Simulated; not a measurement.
## Quadrupolar parameters in Ge2S3Br2

The cell is a computed structure from the Materials Project (it need not be an observed phase), taken as it stands.

```
Ge S Br
1.0
     9.14536    0.00000    0.00000
     0.00811   10.18258    0.00000
     4.55379    0.69059    9.29185
Ge S Br
8 12 8
Direct
  0.25819 0.17883 0.74151
  0.74181 0.82117 0.25849
  0.30204 0.49114 0.82287
  0.69796 0.50886 0.17713
  0.63497 0.30248 0.66710
  0.36503 0.69752 0.33290
  0.35833 0.22700 0.01589
  0.64167 0.77300 0.98411
  0.21347 0.08834 0.95705
  0.78653 0.91166 0.04295
  0.15178 0.37571 0.74717
  0.84822 0.62429 0.25283
  0.51504 0.17017 0.57722
  0.48496 0.82983 0.42278
  0.26287 0.42880 0.04550
  0.73713 0.57120 0.95450
  0.56312 0.51053 0.66569
  0.43688 0.48947 0.33431
  0.62464 0.22296 0.87613
  0.37536 0.77704 0.12387
  0.11590 0.04343 0.66589
  0.88410 0.95657 0.33411
  0.90546 0.30660 0.50871
  0.09454 0.69340 0.49129
  0.32344 0.14762 0.23975
  0.67656 0.85238 0.76025
  0.20861 0.70032 0.83449
  0.79139 0.29968 0.16551
```

Sites (sets of like atoms) are named by element and the number of their first atom in this list.

All values are calculated (DFT, PBE, plane waves and PAW, scalar-relativistic, 420 eV cutoff, Γ-centred 4×3×3 k-points, Fermi–Dirac smearing 0.02 eV), not measured.

C_Q = eQV_zz/h, which is 24.18 MHz for Q = 1 b and V_zz = 10²¹ V/m²; η = (V_xx − V_yy)/V_zz. Directions are in the Cartesian axes of the cell vectors above, for the atom listed; none is given where the gradient is under 0.02 or η is above 0.95.

```json
{"site": "Ge1", "first atom": "1", "first shell": "3 S at 2.22 Å, 1 Br at 2.29 Å", "V_zz (10²¹ V/m²)": "5.02", "η": "0.03", "direction of V_zz (x, y, z)": "0.73 0.60 0.31"}
{"site": "Ge3", "first atom": "3", "first shell": "3 S at 2.22–2.23 Å, 1 Br at 2.29 Å", "V_zz (10²¹ V/m²)": "4.13", "η": "0.07", "direction of V_zz (x, y, z)": "-0.34 0.94 0.06"}
{"site": "Ge5", "first atom": "5", "first shell": "3 S at 2.22–2.23 Å, 1 Br at 2.29 Å", "V_zz (10²¹ V/m²)": "4.61", "η": "0.11", "direction of V_zz (x, y, z)": "0.77 -0.02 -0.64"}
{"site": "Ge7", "first atom": "7", "first shell": "3 S at 2.22 Å, 1 Br at 2.29 Å", "V_zz (10²¹ V/m²)": "4.57", "η": "0.10", "direction of V_zz (x, y, z)": "0.32 -0.27 0.91"}
{"site": "S9", "first atom": "9", "first shell": "2 Ge at 2.22 Å, angle 100°", "V_zz (10²¹ V/m²)": "-20.6", "η": "0.32", "direction of V_zz (x, y, z)": "0.68 -0.59 -0.42"}
{"site": "S11", "first atom": "11", "first shell": "2 Ge at 2.22–2.23 Å, angle 100°", "V_zz (10²¹ V/m²)": "-20.8", "η": "0.32", "direction of V_zz (x, y, z)": "-0.28 -0.16 0.95"}
{"site": "S13", "first atom": "13", "first shell": "2 Ge at 2.22–2.23 Å, angle 100°", "V_zz (10²¹ V/m²)": "-20.6", "η": "0.31", "direction of V_zz (x, y, z)": "-0.41 0.75 -0.53"}
{"site": "S15", "first atom": "15", "first shell": "2 Ge at 2.22 Å, angle 101°", "V_zz (10²¹ V/m²)": "-20.9", "η": "0.33", "direction of V_zz (x, y, z)": "0.91 0.35 -0.21"}
{"site": "S17", "first atom": "17", "first shell": "2 Ge at 2.22 Å, angle 101°", "V_zz (10²¹ V/m²)": "-20.8", "η": "0.32", "direction of V_zz (x, y, z)": "0.64 0.20 0.74"}
{"site": "S19", "first atom": "19", "first shell": "2 Ge at 2.22 Å, angle 100°", "V_zz (10²¹ V/m²)": "-20.9", "η": "0.33", "direction of V_zz (x, y, z)": "0.23 0.95 0.22"}
{"site": "Br21", "first atom": "21", "first shell": "1 Ge at 2.29 Å", "V_zz (10²¹ V/m²)": "56.1", "η": "0.02", "direction of V_zz (x, y, z)": "0.71 0.63 0.31"}
{"site": "Br23", "first atom": "23", "first shell": "1 Ge at 2.29 Å", "V_zz (10²¹ V/m²)": "57.0", "η": "0.01", "direction of V_zz (x, y, z)": "0.77 -0.03 -0.64"}
{"site": "Br25", "first atom": "25", "first shell": "1 Ge at 2.29 Å", "V_zz (10²¹ V/m²)": "57.2", "η": "0.02", "direction of V_zz (x, y, z)": "0.30 -0.28 0.91"}
{"site": "Br27", "first atom": "27", "first shell": "1 Ge at 2.29 Å", "V_zz (10²¹ V/m²)": "58.1", "η": "0.01", "direction of V_zz (x, y, z)": "-0.35 0.94 0.05"}
```

At S9, S11, S13, S15, S17 and S19 V_zz stands upright on the plane of its two bonds (within 1°) in each case. At Ge1, Ge3, Ge5 and Ge7 V_zz points along its one bond to Br (within 2°) in each case. At Br21, Br23, Br25 and Br27 V_zz points along its bond to Ge (within 1°) in each case.

The largest force is 0.4 eV/Å, so the atoms aren't at the calculated equilibrium and relaxing them would move these values.

The run behind this (28 atoms in its input) took 7.5 min of wall time on one thread of Intel Xeon at 2.5 GHz (Skylake/Cascade Lake), with a peak memory of 2.1 GiB. Command: `dft run input.yaml --threads 1 --pin off --max-ram 3072MiB --backend cpu --events-out ev --progress --plain --runs-dir out`. The host was shared, and the program was a development build.
